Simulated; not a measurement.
# TiNi (Pm-3m): notebook

One crystal, TiNi, is run at these levels: PBE; tasks: single point.

Everything below comes from runs of the program. Logs are shortened: lines on timing, memory, paths and dates and some standing lists are left out, and cuts for length are marked.

## (1) The crystal as given

Symmetry: Pm-3m, No. 221, cubic system. The conventional cell has a = 2.988 Å, b = 2.988 Å, c = 2.988 Å, α = 90.00°, β = 90.00°, γ = 90.00°. Ni (site symmetry m-3m) has 8 Ti at 2.59 Å as nearest neighbours. Around Ti (site symmetry m-3m) lie 8 Ni at 2.59 Å.

The cell comes from a database or a generator and needn't be the stable form of this composition.

## (2) Single point, PBE, collinear spin, ferromagnetic start

Contents of input.yaml:

```yaml
crystal:
  lattice:
    - [2.98806613, 0.0, 0.0]
    - [0.0, 2.98806613, 0.0]
    - [0.0, 0.0, 2.98806613]
  atoms:
    - { symbol: Ni, position: [0.0, 0.0, 0.0], spin: 1.0 }
    - { symbol: Ti, position: [0.5, 0.5, 0.5], spin: 1.0 }
hamiltonian:
  xc: pbe
  pseudopotentials: { kind: paw }
magnetization:
  spin_polarized: true
kpoints:
  mp_grid: { grid: [9, 9, 9] }
scf:
  occupations: { method: gaussian, width: 0.02 }
output:
  forces: true
  stress: true
  eigenvalues: true
```

Potentials or basis: built-in PAW.

The run is started by

```sh
dft run input.yaml --threads 2 --pin off --max-ram 5632MiB --backend cpu --events-out ev --progress --plain --runs-dir out
```

Output:

```text
Warning: RAYON_NUM_THREADS=2 ignored (pool sized by the plan → 2); use --threads N
Engine: dft, x86_64-unknown-linux-gnu
Pseudopotentials: kind: paw
Pseudopotential: Ni, paw, valence charge 18, recommended cutoff 420 eV (normal), Ni.paw
Pseudopotential: Ti, paw, valence charge 12, recommended cutoff 420 eV (normal), Ti.paw
Functional definition: PBE
  parameter kappa = 0.804
  parameter beta = 0.06672455060314922
  exchange = pbe_x(kappa = kappa, mu = beta*pi^2/3)
  correlation = pbe_c(beta = beta)
Crystal: 2 atoms, lattice volume = 26.679 Å³
Basis set: ecut = 420 eV, 485 PW (Γ), exchange–correlation on 40×40×40 points (8 copies of the dense FFT grid, shifted against one another)
Bands: 20, of which v1, the nominal top of the filled ones, is band 15 counted from 1 (14 counted from 0)
Symmetry: 48 space group operations
Space group: Pm-3m (ITA 221), of the structure as read, at distance tolerance 3.0e-5 Å
Magnetic group: BNS 221.92 (UNI 1594), of the structure as read, at distance tolerance 3.0e-5 Å
k-points: 35 of 729
Non-local potential: Ni, projectors of the file, l = 0: 3, l = 1: 2, l = 2: 3, l = 3: 1
Non-local potential: Ti, projectors of the file, l = 0: 3, l = 1: 2, l = 2: 3, l = 3: 1
PAW form: soft (Blöchl's): semilocal exchange-correlation on the pseudo side does not see the compensation charge
PAW one-centre angular grid: Ni, 590 points (default); XC on 64 Gauss nodes
PAW one-centre angular grid: Ti, 590 points (default); XC on 64 Gauss nodes
Initial density: superposition of atomic densities (chi_scale 0.1, normalization cell)
Starting moments: Σ|m| = 2 μB on 2 of 2 sites
Initial wavefunctions: pseudopotential atomic-orbital guess
Functional: x = pbe(κ = 0.804, μ = 0.2195149727645171), c = pbe(β = 0.06672455060314922)
SCF iter   1: F=—  HF=-8339.895299 eV  |F-HF|=—  |Δ(HF+E_count)|=         —  Δρ=1.01e-1 (↑1.01e-1 ↓4.90e-2)  dr2=1.39e0  dr2_m=1.23e0  M=0.480 μB ∫|m|=0.485 μB  β_m=0.30  ethr=3.10e-3  ⟨swp⟩=3.5  Hψ=5254  notcnv=0
Mixer restart at iter 1: flushing history
preconditioner: auto → none  [insulator: Δε(μ)=0.067 eV  Ē_g=5.188 eV  σ=0.020 eV  W_gap=0.65  n_scr=6 (ndim 8)  ℏωp=26.9 eV  f_vac=0.000  D(μ)=2.25/eV (n_scr^D=26)  ε∞_Penn≈27.9]
SCF iter   2: F=—  HF=-8339.281809 eV  |F-HF|=—  |Δ(HF+E_count)|=   6.13e-1  Δρ=6.14e-2 (↑4.75e-2 ↓6.14e-2)  dr2=3.22e-1  dr2_m=6.68e-1  M=0.497 μB ∫|m|=0.499 μB  β_m=0.46  ethr=3.10e-3  ⟨swp⟩=3.1  Hψ=3015  notcnv=0  defer=41
SCF iter   3: F=—  HF=-8340.083467 eV  |F-HF|=—  |Δ(HF+E_count)|=   8.02e-1  Δρ=5.78e-2 (↑5.78e-2 ↓2.38e-2)  dr2=9.18e-1  dr2_m=1.92e-1  M=0.414 μB ∫|m|=0.418 μB  β_m=0.42  ethr=1.07e-3  ⟨swp⟩=3.4  Hψ=3045  notcnv=0  defer=41
SCF iter   4: F=—  HF=-8339.940615 eV  |F-HF|=—  |Δ(HF+E_count)|=   1.43e-1  Δρ=3.55e-2 (↑1.02e-2 ↓3.55e-2)  dr2=3.13e-1  dr2_m=7.19e-2  M=0.417 μB ∫|m|=0.418 μB  β_m=0.42  ethr=1.07e-3  ⟨swp⟩=2.7  Hψ=2908  notcnv=0  defer=43
SCF iter   5: F=—  HF=-8340.070232 eV  |F-HF|=—  |Δ(HF+E_count)|=   1.30e-1  Δρ=1.66e-2 (↑3.72e-3 ↓1.66e-2)  dr2=7.03e-2  dr2_m=1.41e-2  M=0.360 μB ∫|m|=0.360 μB  β_m=0.69  ethr=1.04e-3  ⟨swp⟩=2.1  Hψ=2197  notcnv=0  defer=43
SCF iter   6: F=—  HF=-8340.089988 eV  |F-HF|=—  |Δ(HF+E_count)|=   1.98e-2  Δρ=2.00e-3 (↑1.05e-3 ↓2.00e-3)  dr2=3.51e-4  dr2_m=4.91e-4  M=0.349 μB ∫|m|=0.349 μB  β_m=0.72  ethr=2.34e-4  ⟨swp⟩=2.1  Hψ=2285  notcnv=0  defer=44
SCF iter   7: F=—  HF=-8340.090065 eV  |F-HF|=—  |Δ(HF+E_count)|=   7.64e-5  Δρ=6.45e-4 (↑2.81e-4 ↓6.45e-4)  dr2=1.55e-4  dr2_m=1.77e-5  M=0.352 μB ∫|m|=0.352 μB  β_m=0.86  ethr=1.17e-6  ⟨swp⟩=2.1  Hψ=2485  notcnv=0  defer=44
SCF iter   8: F=—  HF=-8340.090089 eV  |F-HF|=—  |Δ(HF+E_count)|=   2.39e-5  Δρ=1.55e-4 (↑8.20e-5 ↓1.55e-4)  dr2=5.08e-6  dr2_m=2.38e-6  M=0.352 μB ∫|m|=0.352 μB  β_m=0.81  ethr=5.16e-7  ⟨swp⟩=2.0  Hψ=1765  notcnv=0  defer=44
SCF iter   9: F=—  HF=-8340.090093 eV  |F-HF|=—  |Δ(HF+E_count)|=   4.67e-6  Δρ=3.83e-5 (↑3.33e-5 ↓3.83e-5)  dr2=3.20e-7  dr2_m=2.16e-7  M=0.352 μB ∫|m|=0.352 μB  β_m=0.91  ethr=1.69e-8  ⟨swp⟩=2.0  Hψ=1947  notcnv=0  defer=44
SCF iter  10: F=—  HF=-8340.090093 eV  |F-HF|=—  |Δ(HF+E_count)|=   8.16e-8  Δρ=9.90e-6 (↑8.17e-6 ↓9.90e-6)  dr2=2.94e-8  dr2_m=1.01e-8  M=0.352 μB ∫|m|=0.352 μB  β_m=0.86  ethr=1.07e-9  ⟨swp⟩=2.1  Hψ=1797  notcnv=0  defer=44
SCF iter  11: F=—  HF=-8340.090093 eV  |F-HF|=—  |Δ(HF+E_count)|=   6.34e-9  Δρ=2.51e-6 (↑1.85e-6 ↓2.51e-6)  dr2=2.52e-9  dr2_m=3.85e-10  M=0.352 μB ∫|m|=0.352 μB  β_m=0.93  ethr=9.79e-11  ⟨swp⟩=2.2  Hψ=1948  notcnv=0  defer=44
SCF iter  12: F=-8340.090093 eV  HF=-8340.090093 eV  |F-HF|=2.42e-10  |Δ(HF+E_count)|=  1.47e-10  Δρ=6.68e-7 (↑5.04e-7 ↓6.68e-7)  dr2=2.75e-10  dr2_m=3.89e-12  M=0.352 μB ∫|m|=0.352 μB  ethr=8.40e-12  ⟨swp⟩=4.7  Hψ=4452  notcnv=0
SCF 1 converged in 12 iterations: F = -8340.090093 eV  dr2 = 2.75e-10
SCF converged after 12 iterations
Magnetization: 0.3522 μB (15.1761 up, 14.8239 down)
Absolute magnetization: 0.3522 μB (∫|ρ↑−ρ↓|, with the PAW one-centre terms)
Spin contamination: 0.0003 ħ² per cell (⟨S²⟩ above its minimum at these occupations)
Per-site moments (μB) at R_I (Å): [(0.14816717335560023, 1.0674432354167402), (0.14315074952860699, 1.0674432354167402)]
Free energy (F): -8340.090093 eV
Harris-Foulkes:  -8340.090093 eV  (|F-HF|=2.42e-10)
Internal energy: -8340.089903 eV  (E = F + TS)
E sigma→0 (E₀):  -8340.089998 eV
Entropy (-TS):   -0.000190 eV (-0.095 meV/atom)
Fermi energy:    16.503607 eV
--- Per-component energies (eV) ---
  E_band       = -446.020890
  E_kinetic    = 556.583368
  E_local      = -4571.011104  (includes V_loc(G=0)·N_el)
  E_nonlocal   = 640.755143
  E_hartree    = 1927.257249
  E_xc         = -183.470192
  E_vxc        = -232.894914  (∫ρ·V_xc dr)
  E_paw        = -2675.956109  (= ΣΔE_a)
  E_vpaw       = -693.969786  (= ΣTr[D̂ρ^β])
  E_aug_tail   = 0.000623  (compensation charges beyond the density's cutoff)
  E_ewald      = -4034.248881
  E_smearing   = -0.000190  (= −TS)
  E_closure    = 0.000000  (closes the sum)
  Σ components = -8340.090093   (vs F -8340.090093, Δ=0.00e0)
--- Forces (eV/Å), atoms counted from 1 ---
  atom   1  Ni    -0.00000000     0.00000000    -0.00000000
  atom   2  Ti     0.00000000     0.00000000    -0.00000000
  max |Σ_I F_I| component: 6.71e-29 eV/Å
--- Stress (GPa, compression-positive) ---
        3.850902       0.000000       0.000000
        0.000000       3.850902       0.000000
        0.000000       0.000000       3.850902
  P = ⅓ Tr σ = 3.8509 GPa (38.509 kbar)
--- Band table (eV; the first three rows and the last of 70) ---
  k-point 0 ↑: bands = ["-87.1364", "-47.5197", "-47.5197", "-47.5197", "-40.6986", "-16.8099", "-16.8099", "-16.8099", "8.5903", "12.4983", "12.4983", "14.4548", "14.4548", "14.4548", "16.8613", "16.8613", "19.0355", "19.0355", "19.0355", "25.1111"]
  k-point 1 ↑: bands = ["-87.1363", "-47.5215", "-47.5195", "-47.5195", "-40.6947", "-16.8455", "-16.8073", "-16.8073", "8.8316", "12.5951", "12.5956", "14.4384", "14.4384", "14.4884", "16.7609", "16.8978", "18.7264", "18.7264", "18.9954", "24.0119"]
  k-point 2 ↑: bands = ["-87.1361", "-47.5260", "-47.5192", "-47.5192", "-40.6848", "-16.9350", "-16.8006", "-16.8006", "9.5255", "12.8241", "12.8672", "14.4012", "14.4012", "14.5762", "16.4776", "16.9037", "18.0747", "18.0747", "18.8910", "22.0906"]
  k-point 34 ↓: bands = ["-86.9732", "-47.3739", "-47.3739", "-47.3739", "-40.4701", "-16.8846", "-16.8843", "-16.8843", "13.6040", "13.7006", "13.7006", "14.2998", "14.3454", "14.3454", "15.4875", "15.4875", "19.5471", "19.5471", "22.8476", "23.3458"]
```

Run time: 2.2 s. Hardware: 2 threads of Intel Xeon Platinum 8175M at 2.50GHz (Skylake/Cascade Lake), shared host; peak memory 0.38 GiB.

Results:

```
Free energy            : -8340.0901 eV
Pressure               : 3.9 GPa
Band gap on the k mesh : none (metal or under the smearing width)
Net moment             : 0.35 μB per cell
Absolute moment        : 0.35 μB per cell
Site moments           : Ni +0.15; Ti +0.14 μB
```

Levels at points of the mesh, in eV from the Fermi level:
Spin up:
```tsv
k point	band 13	band 14	band 15	band 16	band 17	band 18
(0.00, 0.00, 0.00)	-2.05	-2.05	0.36	0.36	2.53	2.53
```
Spin down:
| k point | band 12 | band 13 | band 14 | band 15 | band 16 | band 17 |
| --- | --- | --- | --- | --- | --- | --- |
| (0.00, 0.00, 0.00) | -1.96 | -1.96 | -1.96 | 0.55 | 0.55 | 2.67 |

## (3) Single point, PBE, collinear spin, ferromagnetic start

Edit input.yaml of step 2 so:

```diff
@@ -16,3 +16,3 @@
 scf:
-  occupations: { method: gaussian, width: 0.02 }
+  occupations: { method: gaussian, width: 0.021 }
 output:
```

Potentials or basis: built-in PAW.

The run is started by

```sh
dft run input.yaml --threads 2 --pin off --max-ram 5632MiB --backend cpu --events-out ev --progress --plain --runs-dir out
```

Wall time 2.2 s (2 threads of Intel Xeon Platinum 8175M at 2.50GHz (Skylake/Cascade Lake), shared host); peak memory 0.38 GiB.

It converged, with:

| Property | Result |
| --- | --- |
| Free energy | -8340.0901 eV |
| Pressure | 3.9 GPa |
| Band gap on the k mesh | none (metal or under the smearing width) |
| Net moment | 0.35 μB per cell |
| Absolute moment | 0.35 μB per cell |
| Site moments | Ni +0.15; Ti +0.14 μB |

Levels at points of the mesh, in eV from the Fermi level:
Spin up:
```tsv
k point	band 11	band 12	band 13	band 14	band 15	band 16	band 17	band 18	band 19	band 20
(0.00, 0.00, 0.00)	-4.01	-2.05	-2.05	-2.05	0.36	0.36	2.53	2.53	2.53	8.61
```
Spin down:
```
           k point  band 12  band 13  band 14  band 15  band 16  band 17
(0.00, 0.00, 0.00)    -1.96    -1.96    -1.96     0.54     0.54     2.67
```

## (4) Single point, PBE, collinear spin, ferromagnetic start

Edit input.yaml of step 3 so:

```diff
@@ -16,3 +16,3 @@
 scf:
-  occupations: { method: gaussian, width: 0.021 }
+  occupations: { method: gaussian, width: 0.022 }
 output:
```

Potentials or basis: built-in PAW.

The run is started by

```sh
dft run input.yaml --threads 2 --pin off --max-ram 5632MiB --backend cpu --events-out ev --progress --plain --runs-dir out
```

Output:

```text
Warning: RAYON_NUM_THREADS=2 ignored (pool sized by the plan → 2); use --threads N
[... 9 set-up lines as earlier in the session ...]
Crystal: 2 atoms, lattice volume = 26.679 Å³
Basis set: ecut = 420 eV, 485 PW (Γ), exchange–correlation on 40×40×40 points (8 copies of the dense FFT grid, shifted against one another)
Bands: 20, of which v1, the nominal top of the filled ones, is band 15 counted from 1 (14 counted from 0)
[... 2 set-up lines as earlier in the session ...]
Magnetic group: BNS 221.92 (UNI 1594), of the structure as read, at distance tolerance 3.0e-5 Å
k-points: 35 of 729
[... 6 set-up lines as earlier in the session ...]
Starting moments: Σ|m| = 2 μB on 2 of 2 sites
[... 2 set-up lines as earlier in the session ...]
[... 22 lines left out ...]
Harris-Foulkes:  -8340.090114 eV  (|F-HF|=5.64e-11)
Internal energy: -8340.089864 eV  (E = F + TS)
E sigma→0 (E₀):  -8340.089989 eV
Entropy (-TS):   -0.000250 eV (-0.125 meV/atom)
Fermi energy:    16.505530 eV
--- Per-component energies (eV) ---
  E_band       = -446.020873
  E_kinetic    = 556.583405
  E_local      = -4571.011754  (includes V_loc(G=0)·N_el)
  E_nonlocal   = 640.755261
  E_hartree    = 1927.257789
  E_xc         = -183.470183
  E_vxc        = -232.894902  (∫ρ·V_xc dr)
  E_paw        = -2675.956125  (= ΣΔE_a)
  E_vpaw       = -693.969785  (= ΣTr[D̂ρ^β])
  E_aug_tail   = 0.000623  (compensation charges beyond the density's cutoff)
  E_ewald      = -4034.248881
  E_smearing   = -0.000250  (= −TS)
  E_closure    = -0.000000  (closes the sum)
  Σ components = -8340.090114   (vs F -8340.090114, Δ=0.00e0)
--- Forces (eV/Å), atoms counted from 1 ---
  atom   1  Ni    -0.00000000    -0.00000000    -0.00000000
  atom   2  Ti     0.00000000     0.00000000    -0.00000000
  max |Σ_I F_I| component: 3.18e-29 eV/Å
--- Stress (GPa, compression-positive) ---
        3.850984       0.000000       0.000000
        0.000000       3.850984       0.000000
        0.000000       0.000000       3.850984
  P = ⅓ Tr σ = 3.8510 GPa (38.510 kbar)
--- Band table (eV; the first three rows and the last of 70) ---
  k-point 0 ↑: bands = ["-87.1363", "-47.5195", "-47.5195", "-47.5195", "-40.6985", "-16.8098", "-16.8098", "-16.8098", "8.5904", "12.4984", "12.4984", "14.4549", "14.4549", "14.4549", "16.8614", "16.8614", "19.0356", "19.0356", "19.0356", "25.1112"]
  k-point 1 ↑: bands = ["-87.1362", "-47.5213", "-47.5194", "-47.5194", "-40.6946", "-16.8454", "-16.8072", "-16.8072", "8.8317", "12.5952", "12.5958", "14.4385", "14.4385", "14.4885", "16.7610", "16.8980", "18.7265", "18.7265", "18.9955", "24.0120"]
  k-point 2 ↑: bands = ["-87.1360", "-47.5259", "-47.5190", "-47.5190", "-40.6846", "-16.9349", "-16.8005", "-16.8005", "9.5255", "12.8242", "12.8673", "14.4012", "14.4012", "14.5763", "16.4778", "16.9039", "18.0748", "18.0748", "18.8911", "22.0907"]
  k-point 34 ↓: bands = ["-86.9733", "-47.3741", "-47.3740", "-47.3740", "-40.4702", "-16.8847", "-16.8844", "-16.8844", "13.6039", "13.7005", "13.7005", "14.2997", "14.3453", "14.3453", "15.4873", "15.4873", "19.5470", "19.5470", "22.8475", "23.3457"]
```

Wall time 2.2 s (2 threads of Intel Xeon Platinum 8175M at 2.50GHz (Skylake/Cascade Lake), shared host); peak memory 0.38 GiB.

Results:

```yaml
Free_energy: -8340.0901 eV
Pressure: 3.9 GPa
Band_gap_on_the_k_mesh: none (metal or under the smearing width)
Net_moment: 0.35 μB per cell
Absolute_moment: 0.35 μB per cell
Site_moments: Ni +0.15; Ti +0.14 μB
```

Levels at points of the mesh, in eV from the Fermi level:
Spin up:
```csv
k point,band 11,band 12,band 13,band 14,band 15,band 16,band 17,band 18,band 19,band 20
"(0.00, 0.00, 0.00)",-4.01,-2.05,-2.05,-2.05,0.36,0.36,2.53,2.53,2.53,8.61
```
Spin down:
```
           k point  band 12  band 13  band 14  band 15  band 16  band 17
(0.00, 0.00, 0.00)    -1.96    -1.96    -1.96     0.54     0.54     2.67
```

## (5) Summary

```csv
smearing,gap on the mesh (eV),pressure (GPa),moment (μB)
gaussian 0.02 eV,none,3.9,0.35
gaussian 0.021 eV,none,3.9,0.35
gaussian 0.022 eV,none,3.9,0.35
```

Alike in all rows: task single point; level PBE; potentials or basis built-in PAW; spin collinear, ferromagnetic start; cell as given; k mesh 9 × 9 × 9; cutoff (eV) 420.

Every run on the cell as given and a fine mesh finds a metal.

Total energies depend on the potentials used, so only differences within one code and one set of settings carry meaning.
